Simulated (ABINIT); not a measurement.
The system is MnAu.

```xyz
2
Lattice="3.2078 0.0000 0.0000 0.0000 3.2078 0.0000 0.0000 0.0000 3.2078" Properties=species:S:1:pos:R:3 pbc="T T T"
Au    0.0000    0.0000    0.0000
Mn    1.6039    1.6039    1.6039
```

The cell comes from a database or a generator and needn't be the stable form of this composition.

Base run:

* Program: ABINIT 10.8.3 (patched build)
* Functional: LDA
* Potentials or basis: PseudoDojo NC SR LDA v0.4.1 standard
* Cutoff: 1252 eV
* k mesh: 6 × 6 × 6
* Occupations: fermi-dirac, width 0.05 eV
* Spin: collinear spin, ferromagnetic start
* Starting moments: [0.0, 4.0] μB

Its results: pressure -11.8 GPa; net moment 3.96 μB per cell; site moments Au +0.10; Mn +3.59 μB.

**Question.** The run is repeated on the same cell with these changes: k mesh from 6 × 6 × 6 to 12 × 12 × 12, shifted; occupations from fermi-dirac, width 0.05 eV to fermi-dirac, width 0.1 eV. What comes out?

**Answer.** Pressure -11.2 GPa; net moment 4.07 μB per cell; site moments Au +0.12; Mn +3.65 μB.

Not every run made on this cell is shown here.

Of two timed runs behind this (inputs of 2 atoms), the shorter took 24 s of wall time and the longer 3.3 min, on 4 MPI ranks of Intel Xeon 6975P-C (Granite Rapids). For example: LDA single point, 24 s. The hosts were shared with other jobs, which can slow a run.
